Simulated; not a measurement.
**GaAs: what a set of calculations says**

**What was measured.**

From a printed reference work, textbook, for a bulk crystal of GaAs at 298 K: lattice constant a 5.65325 ± 0.00002 Å.

From “Evidence of valence band perturbations in GaAsN/GaAs(001): A combined variable-angle spectroscopic ellipsometry and modulated photoreflectance investigation”, 2008, arxiv:0805.2212, for a bulk crystal of GaAs at 300 K: band gap 1.412 ± 0.01 eV (direct).

Plane-wave DFT with scalar-relativistic PAW potentials. The crystal relaxes under PBE to F-43m with a = 5.745 Å, 23.71 Å³/atom. No spin polarisation.

```yaml
crystal:
  lattice:
    - [0.00000, 2.87269, 2.87269]
    - [2.87269, 0.00000, 2.87269]
    - [2.87269, 2.87269, 0.00000]
  atoms:
    - { symbol: Ga, position: [0.00000, 0.00000, 0.00000] }
    - { symbol: As, position: [0.25000, 0.25000, 0.25000] }
```

Each line comes from a run of its own, at the level named and at that level's relaxed cell.

- Bands. PBE: gap 0.16 eV, direct; electron mass 0.016 mₑ, top hole band's mass 0.37 mₑ.
- Compression. PBE: B0 = 61 GPa, B' = 4.7.
- Elasticity. PBE: B = 61, G = 41, E = 100 GPa, ν = 0.23 (Hill).
- Surfaces. PBE: (110) GaAs 0.57 J/m².

A measured lattice constant a of GaAs is 5.65325 Å (298 K; a printed reference work, textbook); the calculated 5.745 Å misses it by +1.6 %. Measured band gap of GaAs: 1.412 eV (direct; 300 K; “Evidence of valence band perturbations in GaAsN/GaAs(001): A combined variable-angle spectroscopic ellipsometry and modulated photoreflectance investigation”, 2008, arxiv:0805.2212). This calculation gives 0.16 eV (-1.25 eV). So large a miss may mean another phase, state or a wrong row. 3 values of this kind are on record (1.412 to 1.51 eV); this one was drawn at random among those near their median, those with a stated uncertainty first.

Gaps are Kohn–Sham gaps. All values are for 0 K without zero-point motion.

Time and hardware: 9 of the runs behind this (inputs of 2 to 12 atoms) took 4.2 s to 13 min of wall time each (median 6.8 s), on one thread of Arm Neoverse V2 or Intel Xeon Platinum 8488C (Sapphire Rapids). Among them: PBE single point (5 runs, 2 to 12 atoms), 4.2 s to 2.4 min each; PBE cell relaxation (2 atoms), 33 s; PBE elastic-constant run (2 atoms), 3.9 min; PBE relaxation (12 atoms), 13 min. This isn't a like-for-like benchmark. The hosts were shared, so the times are rough. The program was a development build.
